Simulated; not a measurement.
Start of a relaxation, 1 HCOOH a cell, upright, over a top In site (InSb, F-43m (No. 216), (1 1 1) face):

```yaml
crystal:
  lattice:
    - [9.25864, 0.00000, 0.00000]
    - [-4.62932, 8.01822, 0.00000]
    - [0.00000, 0.00000, 25.61988]
  atoms:
    - { symbol: Sb, position: [0.50000, 0.00000, 0.31226] }
    - { symbol: Sb, position: [0.50000, 0.50000, 0.31226] }
    - { symbol: Sb, position: [0.00000, 0.00000, 0.31226] }
    - { symbol: Sb, position: [0.00000, 0.50000, 0.31226] }
    - { symbol: In, position: [0.16667, 0.83333, 0.34914] }
    - { symbol: In, position: [0.16667, 0.33333, 0.34914] }
    - { symbol: In, position: [0.66667, 0.83333, 0.34914] }
    - { symbol: In, position: [0.66667, 0.33333, 0.34914] }
    - { symbol: Sb, position: [0.66667, 0.83333, 0.46627] }
    - { symbol: Sb, position: [0.66667, 0.33333, 0.46627] }
    - { symbol: Sb, position: [0.16667, 0.83333, 0.46627] }
    - { symbol: Sb, position: [0.16667, 0.33333, 0.46627] }
    - { symbol: In, position: [0.33333, 0.66667, 0.49628] }
    - { symbol: In, position: [0.33333, 0.16667, 0.49628] }
    - { symbol: In, position: [0.83333, 0.66667, 0.49628] }
    - { symbol: In, position: [0.83333, 0.16667, 0.49628] }
    - { symbol: O, position: [0.36553, 0.67204, 0.68037] }
    - { symbol: C, position: [0.41698, 0.68063, 0.62892] }
    - { symbol: O, position: [0.56043, 0.70458, 0.61887] }
    - { symbol: H, position: [0.44232, 0.68487, 0.71038] }
    - { symbol: H, position: [0.33333, 0.66667, 0.59738] }
```

Method: DFT PBE+D3(BJ), scalar-relativistic, plane waves, PAW. Cutoff 420 eV; k points 3×3×1 on the computed 21-atom cell (Γ-centred); Gaussian smearing, width 0.10 eV; no spin polarisation. A dipole correction removes the field between periodic images along c.

Atoms 1, 2, 3, 4, 5, 6, 7, 8 (counted from 1) are held. The cell is fixed. Force threshold 0.04 eV/Å.

| step | E − E_final (eV) | largest force (eV/Å) |
| --- | --- | --- |
| 1 | 0.918 | 5.414 |
| 2 | 0.508 | 2.027 |
| 3 | 0.439 | 0.498 |
| 4 | 0.424 | 0.329 |
| 5 | 0.434 | 0.639 |
| 6 | 0.418 | 0.171 |
| 7 | 0.412 | 0.091 |
| 8 | 0.405 | 0.241 |
| 9 | 0.389 | 0.517 |
| 10 | 0.351 | 0.450 |
| 11 | 0.311 | 0.285 |
| 12 | 0.270 | 0.170 |
| 13 | 0.252 | 0.090 |
| 14 | 0.247 | 0.206 |
| 15 | 0.236 | 0.442 |
| 16 | 0.227 | 0.247 |
| 17 | 0.218 | 0.117 |
| 18 | 0.207 | 0.190 |
| 19 | 0.198 | 0.213 |
| 20 | 0.190 | 0.198 |
| 21 | 0.184 | 0.215 |
| 22 | 0.177 | 0.282 |
| 23 | 0.172 | 0.258 |
| 24 | 0.181 | 0.466 |
| 25 | 0.164 | 0.114 |
| 26 | 0.159 | 0.112 |
| 27 | 0.152 | 0.168 |
| 28 | 0.145 | 0.279 |
| 29 | 0.134 | 0.342 |
| 30 | 0.122 | 0.356 |

Q: What is the final structure?

A:
```
CELL_PARAMETERS angstrom
9.25864 0.00000 0.00000
-4.62932 8.01822 0.00000
0.00000 0.00000 25.61988
ATOMIC_POSITIONS crystal
Sb 0.50000 0.00000 0.31226
Sb 0.50000 0.50000 0.31226
Sb 0.00000 0.00000 0.31226
Sb 0.00000 0.50000 0.31226
In 0.16667 0.83333 0.34914
In 0.16667 0.33333 0.34914
In 0.66667 0.83333 0.34914
In 0.66667 0.33333 0.34914
Sb 0.68386 0.81123 0.46448
Sb 0.68636 0.36701 0.46318
Sb 0.13478 0.81422 0.46513
Sb 0.16473 0.32851 0.46549
In 0.34071 0.67677 0.48079
In 0.34423 0.15763 0.48259
In 0.83823 0.66371 0.53402
In 0.81549 0.15444 0.47940
O 0.45783 0.49739 0.61400
C 0.35555 0.33769 0.60210
O 0.39831 0.24413 0.58304
H 0.57214 0.52907 0.60200
H 0.22581 0.30125 0.61204
```

The end is the local minimum or symmetric point that this start leads to. The slab is only 4.7 Å thick, so the energy isn't converged with thickness.

Cost: 1 run of about 2.4 core-hours, on Intel Xeon Platinum 8259CL (Skylake/Cascade Lake) (shared hosts).